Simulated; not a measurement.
## InP under changes of volume

One of the cells (25.728 Å³/atom); the others are scaled copies at fixed shape and fractional positions:

```
In P
1.0
     4.16811    0.00000    0.00000
    -2.08406    3.60969    0.00000
     0.00000    0.00000    6.83999
In P
2 2
Direct
  0.33333 0.66667 0.00020
  0.66667 0.33333 0.50020
  0.33333 0.66667 0.37480
  0.66667 0.33333 0.87480
```

Measurements of this composition are mostly on another form, of space group No. 216.

* Program: an electronic-structure code
* Functional: PBE
* Potentials or basis: built-in PAW
* Cutoff: 420 eV (not typed: the program's choice for these potentials)
* k mesh: 7 × 7 × 4
* Occupations: fermi-dirac, width 0.05 eV
* Spin: spin-orbit coupling, no magnetisation

| volume (Å³/atom) | energy over the lowest point (meV/atom) | pressure (GPa) | gap on the mesh (eV) | largest force (eV/Å) |
| --- | --- | --- | --- | --- |
| 24.184 | 41.16 | 6.5 | 0.98 | 0.017 |
| 24.699 | 23.33 | 4.7 | 0.86 | 0.011 |
| 25.213 | 10.89 | 3.1 | 0.74 | 0.006 |
| 25.728 | 3.28 | 1.7 | 0.63 | 0.001 |
| 26.242 | 0.00 | 0.4 | 0.52 | 0.004 |
| 26.757 | ? | ? | ? | ? |
| 27.272 | 4.67 | -1.8 | 0.30 | 0.011 |

What does the run at 26.757 Å³/atom give?

Energy over the lowest point 0.60 meV/atom; pressure -0.7 GPa; gap on the mesh 0.41 eV; largest force 0.008 eV/Å.

Worked out: A Birch-Murnaghan fit of order 3 (a polynomial in V^(-2/3)) to the other rows has its minimum at 26.41 Å³/atom with B0 = V·E''(V) = 60 GPa and B' = 4.6 at fixed shape and positions, which overstates the stiffness. It gives 0.59 meV/atom at 26.757 Å³/atom, against the run's 0.60, and -dE/dV = -0.7 GPa, against -0.7. A straight line through the other rows of the gap, of slope -5.64 eV per unit of ln V (its deformation potential), gives 0.41 eV, against the run's 0.41.

Energies are extrapolated to zero smearing.

Caveats: odd divisions of the mesh miss points on the zone boundary, where band edges often lie, so the gap on the mesh can be too wide.

Time and hardware: 7 timed runs behind this (PBE single point with spin-orbit coupling; inputs of 4 atoms) needed 14 to 22 s of wall time each (median 19 s), on 2 threads of Arm Neoverse V1. Launch command: `dft run input.yaml --threads 2 --pin off --max-ram 5120MiB --backend cpu --events-out ev --progress --plain --runs-dir out`. The hosts were shared, and the program was a development build.
